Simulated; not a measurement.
**SCF settings and convergence: K₂S₃**

System: K₂S₃, a measured crystal structure (space group Cmc2_1); the cell holds 10 atoms. Source: COD entry 1527162; it may be a high-temperature, high-pressure or metastable form.

```xyz
10
Lattice="3.6545 -4.9570 0.0000 3.6545 4.9570 0.0000 0.0000 0.0000 7.4730" Properties=species:S:1:pos:R:3 pbc="T T T"
K     3.6545    0.7257    6.2556
K     3.6545   -0.7257    2.5191
S     1.6577   -1.5912    0.0000
S     5.6513    1.5912    3.7365
S     5.6513   -1.5912    0.0000
S     1.6577    1.5912    3.7365
S     3.6545    2.9157    1.1785
S     3.6545   -2.9157    4.9150
K     3.6545   -3.9091    0.8557
K     3.6545    3.9091    4.5922
```

Atoms are numbered from 1 in the order listed.

Method: DFT, PBE, PAW, plane waves, scalar-relativistic (development build ahead of 0.2.0).

| Setting | Value |
| --- | --- |
| Plane-wave cutoff | 420 eV |
| k-point mesh | 4×4×3 (Γ-centred) |
| Occupations | Fermi–Dirac smearing, 0.02 eV |
| Valence electrons | 72 |
| Spin | off |

The starting density is a sum of atomic densities corrected by a trained network, so it is already close to self-consistency.

Gaps of semilocal functionals run low against measured ones.

Command:
```sh
dft run input.yaml --threads 2 --pin off --max-ram 5120MiB --backend cpu --events-out ev --progress --plain --runs-dir out
```

Machine: 2 threads of Intel(R) Xeon(R) Platinum 8488C (Sapphire Rapids) (shared host).

Each row changes the named settings. The search for lower states is off throughout, and rows that name a mixer don't switch to direct minimisation unless they say so. “A, then B” is a new run with the settings A changed by B. Counts include iterations that the program adds to test a close or to solve more bands, and some failed runs stop two short of their limit.

```tsv
settings	iteration limit	outcome	wall time (s)	result against the default run
default SCF settings	default	converged in 6 iterations	5.5	reference
cutoff 300 eV	100	converged in 6 iterations	3.2	free energy shifted by +12.6 meV/atom, forces change by up to 0.011 eV/Å, pressure 1.4 GPa against 1.3
Anderson, β 0.02, history 2, no preconditioner	100	converged in 93 iterations	32	the same free energy
density-residual threshold 1e-2 eV	default	converged in 6 iterations	5.7	the same free energy, the program's other tests kept it going past the loose threshold
linear mixing, β 0.3, no preconditioner	100	converged in 15 iterations	6.5	the same free energy
Anderson, β 1.0, backtracking line search	100	converged in 6 iterations	5.1	the same free energy
linear mixing, β 0.7, no preconditioner	100	cut off at the time limit after 54 iterations	160	cycles
Broyden, β 1.2, history 8	100	input refused	0.03	invalid value for `scf.mixing.beta`: must be finite and in (0, 1]; got 1.2
Broyden, β 1.2, history 8, then β lowered to 0.3	100	converged in 8 iterations	5	the same free energy
Broyden, β 0.5, preconditioner LDOS	100	converged in 7 iterations	5	the same free energy
linear mixing, β 0.5, no preconditioner	100	converged in 10 iterations	6	the same free energy
negative β	default	input refused	0.03	invalid value for `scf.mixing.beta`: must be finite and in (0, 1]; got -0.3
```

With the default settings (MSR1 mixing, preconditioner Resta) the run converges, with a gap of 1.34 eV on the k-mesh. At the default threshold and band count the same state takes 6 iterations at best (“default SCF settings”) and 93 at worst (“Anderson, β 0.02, history 2, no preconditioner”). 3 of 12 runs gave no result.
